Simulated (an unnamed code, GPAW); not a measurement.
## A script for PNO (GLLB-SC)

These are simulated results from GPAW 26.7.0, not measurements. The cell began as a database structure and was relaxed with r2SCAN in plane waves (unnamed code). It may be hypothetical. All runs are without spin polarisation.

It is monoclinic, Cc (No. 9); conventional cell a = 6.554 Å, b = 6.571 Å, c = 4.619 Å, β = 130.8°, 12.55 Å³ an atom. Around P lie 2 N at 1.56 Å and 2 O at 1.60 Å; around N lie 2 P at 1.56 Å; around O lie 2 P at 1.60 Å.

GLLB-SC is a model potential. Its fundamental gap is the Kohn-Sham gap plus a derivative discontinuity, which the script evaluates at the band edges among the listed k points. Its total energy isn't variational and serves nothing here.

The script, run.py:

```python
import json
from ase import Atoms
from gpaw import GPAW, PW, FermiDirac

atoms = Atoms(['P', 'P', 'N', 'N', 'O', 'O'],
              cell=[[3.27716022, -3.28560659, 0.00405762], [3.27716022, 3.28560659, 0.00405762], [-3.02348037, 0.0, 3.49223651]],
              scaled_positions=[[0.730489033, 0.010351023, 0.000316369], [0.010351023, 0.730489033, 0.500316369], [0.742175427, 0.382619633, 0.251656181], [0.382619633, 0.742175427, 0.751656181], [0.881345895, 0.003018989, 0.74802745], [0.003018989, 0.881345895, 0.24802745]],
              pbc=True)
calc = GPAW(mode=PW(400), xc='GLLBSC', kpts={'size': (4, 4, 6), 'gamma': True},
            occupations=FermiDirac(0.02), maxiter=100, legacy_gpaw=True, txt='gpaw.txt')
atoms.calc = calc
res = {'energy': atoms.get_potential_energy(force_consistent=True)}
res['electrons'] = calc.get_number_of_electrons()
res['k'] = calc.get_ibz_k_points().tolist()
res['levels'] = [calc.get_eigenvalues(kpt=i).tolist() for i in range(len(res['k']))]
points = [[0.0, 0.0, 0.0], [0.0, 0.0, -0.5], [-0.281841, 0.281841, -0.5], [0.281841, 0.718159, -0.5], [0.5, 0.5, -0.5], [-0.5, 0.5, 0.0], [0.0, 0.5, -0.5], [0.0, 0.5, 0.0], [-0.05, 0.05, 0.0]]
bands = calc.fixed_density(kpts=points, symmetry='off', nbands=round(res['electrons']) // 2 + 6, convergence={'bands': -2}, txt='bands.txt')
res['points'] = [bands.get_eigenvalues(kpt=i).tolist() for i in range(len(points))]
homo, lumo = bands.get_homo_lumo()
potential = calc.hamiltonian.xc.response.calculate_discontinuity_potential(homo, lumo)
res['discontinuity'] = bands.hamiltonian.xc.response.calculate_discontinuity(potential)
json.dump(res, open('results.json', 'w'))
print('free energy (eV):', round(res['energy'], 5))
```

Command: `python run.py`.

The log gpaw.txt, trimmed of paths, versions and times, then the last line on the terminal. An iter line gives the energy in eV and the logarithms of the changes of orbitals (plane waves alone) and density (c: converged):

```
___ ___ ___ _ _ _
 |   |   |_  | | | |

 | | | | | . | | | |

 |__ |  _|___|_____|  26.7.0
 |___|_|

Input parameters:
  kpts: {gamma: True,
         size: (4, 4, 6)}
  maxiter: 100
  mode: {ecut: 400.0,
         name: pw}
  occupations: {fixmagmom: False,
                name: fermi-dirac,
                width: 0.02}
  xc: GLLBSC

System changes: positions, numbers, cell, pbc, initial_charges, initial_magmoms

Initialize ...

species:
  P:
    name:    Phosphorus
    Z:       15.0
    valence: 5
    core:    10
    charge:  0.0  # [|e|]
    compensation charges:
      type: gauss
      rc: 0.30  # [Å]
      lmax: 2
    cutoffs:
      filter: 1.69  # [Å]
      core: 1.81  # [Å]
    projectors
    | kind |    occ | energy [eV] | rcut [Å] |

    |------|--------|-------------|----------|

    |   3s |  2.000 |     -16.108 |    0.953 |

    |   3p |  3.000 |      -7.835 |    0.953 |

    |    s |        |      11.103 |    0.953 |

    |    p |        |      19.376 |    0.953 |

    |    d |        |       0.000 |    0.953 |

    Using partial waves for P as LCAO basis

  N:
    name:    Nitrogen
    Z:       7.0
    valence: 5
    core:    2
    charge:  0.0  # [|e|]
    compensation charges:
      type: gauss
      rc: 0.18  # [Å]
      lmax: 2
    cutoffs:
      filter: 1.11  # [Å]
      core: 0.96  # [Å]
    projectors
    | kind |    occ | energy [eV] | rcut [Å] |

    |------|--------|-------------|----------|

    |   2s |  2.000 |     -22.351 |    0.603 |

    |   2p |  3.000 |     -10.227 |    0.529 |

    |    s |        |       4.860 |    0.603 |

    |    p |        |      16.985 |    0.529 |

    |    d |        |       0.000 |    0.577 |

    Using partial waves for N as LCAO basis

  O:
    name:    Oxygen
    Z:       8.0
    valence: 6
    core:    2
    charge:  0.0  # [|e|]
    compensation charges:
      type: gauss
      rc: 0.21  # [Å]
      lmax: 2
    cutoffs:
      filter: 1.17  # [Å]
      core: 0.83  # [Å]
    projectors
    | kind |    occ | energy [eV] | rcut [Å] |

    |------|--------|-------------|----------|

    |   2s |  2.000 |     -28.986 |    0.688 |

    |   2p |  4.000 |     -13.358 |    0.598 |

    |    s |        |      -1.774 |    0.688 |

    |    p |        |      13.853 |    0.598 |

    |    d |        |       0.000 |    0.619 |

    Using partial waves for O as LCAO basis

Reference energy: -25591.652450  # eV

Spin-paired calculation

Convergence criteria:
 Maximum [total energy] change in last 3 cyles: 0.0005 eV / valence electron
 Maximum integral of absolute [dens]ity change: 0.0001 electrons / valence electron
 Maximum integral of absolute [eigenst]ate change: 4e-08 eV^2 / valence electron
 Maximum number of scf [iter]ations: 100
 (Square brackets indicate name in SCF output, whereas a 'c' in
 the SCF output indicates the quantity has converged.)

Symmetries present (total): 1

  ( 1  0  0)
  ( 0  1  0)
  ( 0  0  1)

96 k-points: 4 x 4 x 6 Monkhorst-Pack grid + [1/8,1/8,1/12]
52 k-points in the irreducible part of the Brillouin zone
       k-points in crystal coordinates                weights
   0:     0.00000000    0.00000000    0.00000000          1/96
   1:     0.00000000    0.00000000    0.16666667          2/96
   2:     0.00000000    0.00000000    0.33333333          2/96
   3:     0.00000000    0.00000000    0.50000000          1/96
   4:     0.00000000    0.25000000   -0.33333333          2/96
   5:     0.00000000    0.25000000   -0.16666667          2/96
   6:     0.00000000    0.25000000    0.00000000          2/96
   7:     0.00000000    0.25000000    0.16666667          2/96
   8:     0.00000000    0.25000000    0.33333333          2/96
   9:     0.00000000    0.25000000    0.50000000          2/96
          ...
  51:     0.50000000    0.50000000    0.50000000          1/96

Wave functions: Plane wave expansion
  Cutoff energy: 400.000 eV
  Number of coefficients (min, max): 1352, 1383
  Pulay-stress correction: 0.000000 eV/Ang^3 (de/decut=0.000000)
  Using FFTW library
  ScaLapack parameters: grid=1x1, blocksize=None
  Wavefunction extrapolation:
    Improved wavefunction reuse through dual PAW basis

Occupation numbers: Fermi-Dirac:
  width: 0.0200  # eV

Eigensolver
   Davidson(niter=2)

Densities:
  Coarse grid: 24*24*24 grid
  Fine grid: 48*48*48 grid
  Total Charge: 0.000000

Density mixing:
  Method: separate
  Backend: msr1
  Linear mixing parameter: 0.05
  old densities: 10
  Width of damping distribution: 1.1
  Damping of long wavelength oscillations: 20

Hamiltonian:
  XC and Coulomb potentials evaluated on a 48*48*48 grid
  Using the GLLBSC Exchange-Correlation functional
  External potential:
    NoExternalPotential

XC parameters: GLLBSC functional being used consists of
  -----------------------------------------------------------------------
  | Weight | Module     | Description                                   |

  -----------------------------------------------------------------------
  |  1.000 | SCREENING  | GGA_X_PBE_SOL with 2 nearest neighbor stencil |

  |  1.000 | RESPONSE   | eps=0.0500 eV                                 |

  |  1.000 | XC         | GGA_C_PBE_SOL with 2 nearest neighbor stencil |

  -----------------------------------------------------------------------

Total number of cores used: 1

Number of atoms: 6
Number of atomic orbitals: 24
Number of bands in calculation: 24
Number of valence electrons: 32
Bands to converge: occupied

... initialized

Initializing position-dependent things.

Density initialized from atomic densities
Creating initial wave functions:
  24 bands from LCAO basis set
Positions:
   0 P      2.426895   -2.366090    0.004111    ( 0.0000,  0.0000,  0.0000)
   1 P      0.915155    2.366090    1.750229    ( 0.0000,  0.0000,  0.0000)
   2 N      2.925256   -1.181359    0.883407    ( 0.0000,  0.0000,  0.0000)
   3 N      1.413516    1.181359    2.629525    ( 0.0000,  0.0000,  0.0000)
   4 O      0.636559   -2.885837    2.615877    ( 0.0000,  0.0000,  0.0000)
   5 O      2.148299    2.885837    0.869759    ( 0.0000,  0.0000,  0.0000)

Unit cell:
           periodic     x           y           z      points  spacing
  1. axis:    yes    3.277160   -3.285607    0.004058    24     0.1650
  2. axis:    yes    3.277160    3.285607    0.004058    24     0.1650
  3. axis:    yes   -3.023480    0.000000    3.492237    24     0.1457

  Lengths:   4.640583   4.640583   4.619215
  Angles:  117.488808 117.488808  90.147437

Effective grid spacing dv^(1/3) = 0.1759

iter:   1   -45.866727
iter:   2   -48.340060   -1.45  -0.70
iter:   3   -54.129944   +0.24  -0.70
iter:   4   -40.440629   -0.23  -0.62
iter:   5   -38.469232   -0.43  -0.85
iter:   6   -37.935250   -1.50  -1.49
iter:   7   -37.773609   -2.95  -1.71
iter:   8   -37.289453   -1.58  -1.87
iter:   9   -37.663978   -1.72  -1.79
iter:  10   -37.788381   -2.63  -2.00
iter:  11   -37.781268   -3.83  -3.03
iter:  12   -37.785039c  -4.97  -3.39
iter:  13   -37.788103c  -5.79  -3.94
iter:  14   -37.785529c  -6.21  -4.10c
iter:  15   -37.785087c  -7.17  -4.03c
iter:  16   -37.787027c  -6.80  -3.96
iter:  17   -37.787099c  -7.98c -4.88c

Converged after 17 iterations.

Energy contributions relative to reference atoms: (reference = -25591.652450)

Kinetic:        +25.413715
Potential:       -7.980337
External:        +0.000000
XC:             -54.686388
Entropy (-ST):   -0.000000
Local:           -0.534089
SIC:             +0.000000
--------------------------
Free energy:    -37.787099
Extrapolated:   -37.787099

GLLBSC response reference energy: 1.01105 eV (from HOMO)

Showing only first 2 kpts
 Kpt  Band  Eigenvalues  Occupancy
  0    14      0.50249    2.00000
  0    15      0.53494    2.00000
  0    16      7.24411    0.00000
  0    17      7.26321    0.00000

  1    14      0.43372    2.00000
  1    15      0.46231    2.00000
  1    16      7.60744    0.00000
  1    17      7.88600    0.00000

Fermi level: 6.63223

Gap: 6.233 eV
Transition (v -> c):
  (s=0, k=48, n=15, [0.50, 0.50, 0.00]) -> (s=0, k=0, n=16, [0.00, 0.00, 0.00])
Direct/indirect transitions are different
Direct gap: 6.709 eV
Transition at: (s=0, k=0, n=15, [0.00, 0.00, 0.00])

free energy (eV): -37.7871
```

The gap in the log is over the mesh alone; results.json adds the listed points. GLLB-SC gives a gap of 8.31 eV (6.231 eV Kohn-Sham over the listed points plus 2.083 eV discontinuity). On the same cell, plane-wave PBE (unnamed code, 6×6×8 k points and the special points) gives a gap of 5.17 eV and r2SCAN a gap of 5.77 eV; on shared hosts these took about 17 and 37 core-seconds on the 6-atom cell. Semilocal gaps usually lie below measured ones.
